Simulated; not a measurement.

Input and command of a plane-wave DFT calculation:

```yaml
crystal:
  lattice:
    - [-2.6206558294, 2.6206558294, 5.9000836802]
    - [2.6206558294, -2.6206558294, 5.9000836802]
    - [2.6206558294, 2.6206558294, -5.9000836802]
  atoms:
    - { symbol: Hg, position: [0.1121522056, 0.1121522056, 0.0] }
    - { symbol: Hg, position: [0.8878477944, 0.8878477944, 0.0] }
    - { symbol: I, position: [0.3449871494, 0.3449871494, 0.0] }
    - { symbol: I, position: [0.6550128506, 0.6550128506, 0.0] }
basis:
  ecutwfc: 420
kpoints:
  mp_grid: { grid: [8, 8, 8] }
hamiltonian:
  xc: pbe
scf:
  occupations: { method: gaussian, width: 0.02 }
output:
  forces: true
  stress: true
  eigenvalues: true
relax:
  adjacent_minimum: "off"
  f_tol: 0.01
  max_steps: 80
  cell: { stress_tol: 0.05 }
```

```bash
dft run input.yaml --threads 1 --pin off --max-ram 2560MiB --backend cpu --events-out ev --progress --plain --runs-dir out
```

Processor: Arm Neoverse V1, 1 thread, on a host shared with other jobs.

Task: How long does it run, and how much memory does it take?

Result: About 96 s, peak memory 0.63 GiB. It solves 45 bands at 59 k points (after reduction by symmetry) with about 3171 plane waves (on the last cell), in 21 SCF iterations over 4 ionic steps.
